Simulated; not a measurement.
**Calculated with an electronic-structure code: SbI3, settings compared**

input.yaml:

```yaml
crystal:
  lattice:
    - [3.713252, 6.43154, 0.0]
    - [-3.713252, 6.43154, 0.0]
    - [0.0, -4.287694, 6.916844]
  atoms:
    - { symbol: Sb, position: [0.182, 0.182, 0.546] }
    - { symbol: Sb, position: [0.818, 0.818, 0.454] }
    - { symbol: I, position: [0.422, 0.0785, 0.2415] }
    - { symbol: I, position: [0.741, 0.422, 0.2415] }
    - { symbol: I, position: [0.0785, 0.741, 0.2415] }
    - { symbol: I, position: [0.578, 0.9215, 0.7585] }
    - { symbol: I, position: [0.259, 0.578, 0.7585] }
    - { symbol: I, position: [0.9215, 0.259, 0.7585] }
  symmetry: { tolerance: 0.0003 }
kpoints:
  mp_grid: { grid: [3, 3, 3], shift: [0, 0, 0] }
magnetization:
  spin_polarized: false
scf:
  occupations: { method: fermi_dirac }
hamiltonian:
  pseudopotentials: { kind: paw }
  xc: pbe
basis:
  ecutwfc: 420
output:
  forces: true
  stress: true
  eigenvalues: true
  write_density: true
  write_potential: true
  elf: true
  volumetric_format: npy
relax:
  max_steps: 40
  cell: {}
```

Launch command:

```bash
dft run input.yaml --threads 1 --pin off --max-ram 2560MiB --backend cpu --events-out ev --progress --plain --runs-dir out
```

Origin of the cell: a database entry, scaled a little.

The smearing width isn't typed, so it takes its default of 0.1 eV.

Output of this run (shortened):

```
Pseudopotentials: kind: paw
Pseudopotential: Sb, paw, valence charge 15, recommended cutoff 420 eV (normal), Sb.paw
Pseudopotential: I, paw, valence charge 17, recommended cutoff 420 eV (normal), I.paw
Functional definition: PBE
  exchange = pbe_x(kappa = kappa, mu = beta*pi^2/3)
  correlation = pbe_c(beta = beta)
Crystal: 8 atoms, lattice volume = 330.375 Å³
Basis set: ecut = 420 eV, 6497 PW (Γ), exchange–correlation on 100×100×120 points (8 copies of the dense FFT grid, shifted against one another)
Bands: 80, of which v1, the nominal top of the filled ones, is band 66 counted from 1 (65 counted from 0)
Symmetry: 6 space group operations
Space group: R-3 (ITA 148), of the structure as read, at distance tolerance 2.1e-3 Å
k-points: 6 of 27
[… 4 lines left out …]
Initial density: superposition of atomic densities (neutral atoms: chi_scale 0, normalization atom), corrected by the library's trained network
Functional: x = pbe(κ = 0.804, μ = 0.219515), c = pbe(β = 0.066725)
SCF iter   1: F=—  HF=-58049.043163 eV  Δρ=9.27e-4  dr2=5.25e-3  defer=11
SCF iter   2: F=—  HF=-58049.043359 eV  Δρ=5.77e-4  dr2=1.51e-3  defer=12
SCF iter   3: F=—  HF=-58049.043342 eV  Δρ=3.60e-4  dr2=3.47e-4  defer=12
SCF iter   4: F=—  HF=-58049.043773 eV  Δρ=9.96e-5  dr2=5.61e-5  defer=12
SCF iter   5: F=—  HF=-58049.043790 eV  Δρ=5.50e-5  dr2=2.62e-5  defer=12
SCF iter   6: F=—  HF=-58049.043785 eV  Δρ=2.69e-5  dr2=4.98e-6  defer=12
SCF iter   7: F=-58049.043784 eV  HF=-58049.043784 eV  Δρ=3.45e-6  dr2=9.08e-8
relax step   1: F+E_penalty+E_count = -58049.043784 eV  Δ(F+E_penalty+E_count) = +0.000e0 eV  max|allowed force component| = 4.957e-1 eV/Å  Δτ_max = 0.0000 Å  P = +1.774 GPa  Ω = 330.375 Å³ […]
relax step   2: F+E_penalty+E_count = -58049.275851 eV  Δ(F+E_penalty+E_count) = -2.321e-1 eV  max|allowed force component| = 2.107e-1 eV/Å  Δτ_max = 0.1551 Å  P = +0.196 GPa  Ω = 376.340 Å³ […]
relax step   3: F+E_penalty+E_count = -58049.291132 eV  Δ(F+E_penalty+E_count) = -1.528e-2 eV  max|allowed force component| = 8.532e-2 eV/Å  Δτ_max = 0.0652 Å  P = -0.056 GPa  Ω = 384.228 Å³ […]
relax step   4: F+E_penalty+E_count = -58049.306956 eV  Δ(F+E_penalty+E_count) = -1.582e-2 eV  max|allowed force component| = 9.323e-2 eV/Å  Δτ_max = 0.0424 Å  P = -0.012 GPa  Ω = 389.683 Å³ […]
relax step   5: F+E_penalty+E_count = -58049.326565 eV  Δ(F+E_penalty+E_count) = -1.961e-2 eV  max|allowed force component| = 5.777e-2 eV/Å  Δτ_max = 0.0625 Å  P = -0.093 GPa  Ω = 392.916 Å³ […]
[… 3 lines left out …]
relax step   9: F+E_penalty+E_count = -58049.344245 eV  Δ(F+E_penalty+E_count) = -6.067e-3 eV  max|allowed force component| = 9.949e-4 eV/Å  Δτ_max = 0.0000 Å  P = +0.021 GPa  Ω = 385.964 Å³  stress off target by 5.31e-2 GPa […]
relax step  10: F+E_penalty+E_count = -58049.344791 eV  Δ(F+E_penalty+E_count) = -5.457e-4 eV  max|allowed force component| = 4.045e-3 eV/Å  Δτ_max = 0.0117 Å  P = +0.003 GPa  Ω = 389.280 Å³ […]
relax step  11: F+E_penalty+E_count = -58049.344903 eV  Δ(F+E_penalty+E_count) = -1.119e-4 eV  max|allowed force component| = 1.095e-3 eV/Å  Δτ_max = 0.0184 Å  P = +0.003 GPa  Ω = 393.655 Å³ […]
relax step  12: F+E_penalty+E_count = -58049.344820 eV  Δ(F+E_penalty+E_count) = +8.249e-5 eV  max|allowed force component| = 2.867e-4 eV/Å  Δτ_max = 0.0054 Å  P = +0.000 GPa  Ω = 394.869 Å³ […]
relax step  13: F+E_penalty+E_count = -58049.345638 eV  Δ(F+E_penalty+E_count) = -8.175e-4 eV  max|allowed force component| = 2.866e-4 eV/Å  Δτ_max = 0.0000 Å  P = -0.002 GPa  Ω = 394.869 Å³  stress off target by 2.29e-3 GPa […]
SCF 13 converged in 9 iterations: F = -58049.345638 eV  dr2 = 2.62e-11
basis re-selected at this cell: Δ(F+E_penalty+E_count) = -8.175e-4 eV, ΔP = -0.002 GPa vs the last step (what re-selecting the basis moved, of the pressure what is left beyond the Pulay corre […]
SCF converged after 9 iterations
Free energy (F): -58049.345638 eV
Harris-Foulkes:  -58049.345638 eV  (|F-HF|=2.91e-11)
Internal energy: -58049.345593 eV  (E = F + TS)
E sigma→0 (E₀):  -58049.345615 eV
Entropy (-TS):   -0.000045 eV (-0.006 meV/atom)
Fermi energy:    4.139075 eV
--- Per-component energies (eV) ---
  E_band       = -3036.220753
  E_kinetic    = 1538.604400
  E_local      = -19030.923621  (includes V_loc(G=0)·N_el)
  E_nonlocal   = 173.596494
  E_hartree    = 9356.967079
  E_xc         = -1041.421687
  E_vxc        = -958.156302  (∫ρ·V_xc dr)
  E_paw        = -38039.850206  (= ΣΔE_a)
  E_vpaw       = -3473.275637  (= ΣTr[D̂ρ^β])
  E_aug_tail   = -0.000053  (compensation charges beyond the density's cutoff)
  E_ewald      = -11006.317998
  E_smearing   = -0.000045  (= −TS)
  Σ components = -58049.345638   (vs F -58049.345638, Δ=0.00e0)
--- Forces (eV/Å), atoms counted from 1 ---
  atom   1  Sb     0.000000    -0.000000     0.000287
  atom   2  Sb    -0.000000     0.000000    -0.000287
  atom   3  I     -0.000035     0.000269    -0.000050
  atom   4  I     -0.000216    -0.000165    -0.000050
  atom   5  I      0.000251    -0.000104    -0.000050
  atom   6  I      0.000035    -0.000269     0.000050
  atom   7  I      0.000216     0.000165     0.000050
  atom   8  I     -0.000251     0.000104     0.000050
  max |Σ_I F_I| component: 4.34e-19 eV/Å
--- Stress (GPa, compression-positive) ---
       -0.002291      -0.000000      -0.000000
        0.000000      -0.002291      -0.000000
        0.000000      -0.000000      -0.001725
  P = ⅓ Tr σ = -0.0021 GPa (-0.021 kbar)
--- Relaxed structure (11 steps of the walk, 11 accepted, 2 SCFs on fresh bases) ---
  F+E_penalty+E_count = -58049.345638 eV   max|allowed force component| = 2.866e-4 eV/Å   (the final SCF, on the basis selected at the relaxed cell)
  cell:  # Å, volume = 394.8689 Å³
    - [3.838814, 6.649021, 3.204e-7]
    - [-3.838814, 6.649021, 3.204e-7]
    - [-6.282e-18, -4.432681, 7.735139]
  atoms:
    - { symbol: Sb, position: [0.167042, 0.167042, 0.501126] }
    - { symbol: Sb, position: [0.832958, 0.832958, 0.498874] }
    - { symbol: I, position: [0.423927, 0.068584, 0.268946] }
    - { symbol: I, position: [0.776434, 0.423927, 0.268946] }
    - { symbol: I, position: [0.068584, 0.776434, 0.268946] }
    - { symbol: I, position: [0.576073, 0.931416, 0.731054] }
    - { symbol: I, position: [0.223566, 0.576073, 0.731054] }
    - { symbol: I, position: [0.931416, 0.223566, 0.731054] }
```

The same input was run again with these changes:

1. `scf.eigensolver.kind` default → davidson
2. `scf.initial_density.chi_scale` default → 0.1; `kpoints.mp_grid.grid` [3, 3, 3] → [2, 2, 2]
3. `scf.lower_state_search` default → light; `kpoints.mp_grid.grid` [3, 3, 3] → [1, 1, 1]
4. `scf.mixing.algorithm` default → broyden; `scf.mixing.beta` default → 0.5; `basis.ecutwfc` 420 → "36.7 Ry"

```
 run        end  SCF iterations  volume (Å³/atom)  max force component (eV/Å)  moment (μB)  ΔE(σ→0) (meV/atom)
base  converged              92             49.36                       0.000            –                   0
   1  converged              93             49.36                       0.000            –                0.00
   2  converged              95             50.25                       0.001            –                0.48
   3  converged             230             68.20                       0.001            –               49.39
   4  converged              60             48.95                       0.001            –               -0.91
```

Energies are compared only where functional, datasets, charge and starting cell are the same.

Run 3 relaxed to another structure than the base run, so its differences aren't those of the setting alone.

Not properties of the system: run 3 (too coarse or loose: `kpoints.mp_grid.grid` = [1, 1, 1]).

Caveats of the base run: no spin-orbit coupling, though heavy elements are present; the relaxation held the start's symmetry, so the end may be a saddle point.

Run 3: no dispersion correction, so spacings can come out too large where layers or molecules are weakly bound; the exchange-correlation potential is rough where the density is thin.

The base run ran for 59 s on 1 thread of AMD EPYC 9R45 96-Core Processor (Zen 5) (shared host), peak memory 0.74 GiB, from the program's own first density.
